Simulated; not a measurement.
Wanted: the native input for a run.

| Property | Result |
| --- | --- |
| Task | single point |
| Functional | PBE |
| Potentials or basis | all-electron LAPW, scalar-relativistic |
| Cutoff | 353 eV (chosen from the basis error) |
| Basis error allowed | 0.001 eV/atom |
| k mesh | 10 × 10 × 6 |
| Occupations | fermi-dirac, width 0.05 eV |
| Spin | no spin polarisation |

The system is Ta2C.

```xyz
3
Lattice="3.1059 0.0000 0.0000 -1.5530 2.6898 0.0000 0.0000 0.0000 4.9464" Properties=species:S:1:pos:R:3 pbc="T T T"
Ta    1.5776    0.9184    3.7186
Ta   -0.0101    1.7920    1.2819
C     0.0349   -0.0012    0.0297
```

The cell isn't the ideal one: atoms moved at random, drawn with an rms of 0.05 Å.

The input as run:

input.yaml

```yaml
crystal:
  lattice:
    - [3.1059, 0.0, 0.0]
    - [-1.55295, 2.6897883016, 0.0]
    - [0.0, 0.0, 4.9464]
  atoms:
    - { symbol: Ta, position: [0.678654, 0.341423, 0.751769] }
    - { symbol: Ta, position: [0.329861, 0.666212, 0.259168] }
    - { symbol: C, position: [0.010999, -0.00045, 0.005995] }
kpoints:
  mp_grid: { grid: [10, 10, 6] }
scf:
  occupations: { method: fermi_dirac, width: 0.05 }
hamiltonian:
  xc: pbe
  pseudopotentials: { kind: all_electron, lapw: { basis_error: 0.001 } }
output:
  forces: true
  stress: true
  eigenvalues: true
  populations: true
```

Potentials or basis: all-electron LAPW, scalar-relativistic.

Command:

```bash
$ dft run input.yaml --threads 2 --pin off --max-ram 6144MiB --backend cpu --events-out ev --progress --plain --runs-dir out
```

It gave:

The pressure is 3.6 GPa and the largest force is 0.549 eV/Å. The band gap on the k mesh is none (metal or under the smearing width) and the loewdin charges are Ta +0.45; C -0.73 e.

Caveat: the atomic charges don't sum to the cell's charge.

Run time: 85 s on 2 threads of AMD EPYC 9R45 96-Core Processor (Zen 5), with other jobs on the host, peak memory 1.6 GiB.
